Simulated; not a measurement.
## Tuning gaps by epitaxial strain

Plane-wave DFT, r2SCAN, scalar-relativistic PAW potentials, cutoff 500 eV, no spin-orbit coupling; no spin polarisation. Equal strain along a and b of the conventional cell, c and the atoms relaxed; gaps sought over the whole zone.

```csv
crystal,strain: gap (eV)
GaAs (P6_3mc),-1.5 %: 1.048; +0.0 %: 0.964; +1.5 %: 0.834
AlN (P6_3mc),-4.5 %: 5.313; -3.0 %: 5.296; -1.5 %: 5.201; +0.0 %: 4.880; +1.5 %: 4.560; +3.0 %: 4.248; +4.5 %: 3.950
GaN (P6_3mc),-6.0 %: 2.315; -4.0 %: 2.417; -2.0 %: 2.423; +0.0 %: 2.351; +2.0 %: 2.099; +4.0 %: 1.815; +6.0 %: 1.546
ZnS (P6_3mc),-3.0 %: 2.746; -2.0 %: 2.778; -1.0 %: 2.787; +0.0 %: 2.777; +1.0 %: 2.753; +2.0 %: 2.657; +3.0 %: 2.555
```

Problem. What are the slopes on either side of zero strain, and why can they differ?

Solution. GaAs (P6_3mc) -56 and -87; AlN (P6_3mc) -214 and -213; GaN (P6_3mc) -36 and -126; ZnS (P6_3mc) -10 and -24 meV per % (over the first step on the compressive side, then on the tensile side; a positive slope means the gap grows as the plane is stretched). The slope drops from the first side to the second in GaAs (P6_3mc), GaN (P6_3mc). The gap is the smallest distance between any valence top and conduction valley, so its slope drops where another pair takes over. In GaAs (P6_3mc), GaN (P6_3mc) the strain keeps the symmetry, so nothing splits at zero; most likely two bands or valleys cross within a step of it. Relaxations kept the strained cell's symmetry, so distortions at large strain weren't sought, and coherent films seldom hold more than 2 to 3 %. The slope of one pair of band edges is as a rule more reliable than the Kohn–Sham gap, while the strain at which pairs cross shifts with the functional.

Cost: about 25 core-minutes for the runs cited, on AMD EPYC 7R43 (Zen 3), Arm Neoverse V1, Arm Neoverse V2 (shared hosts).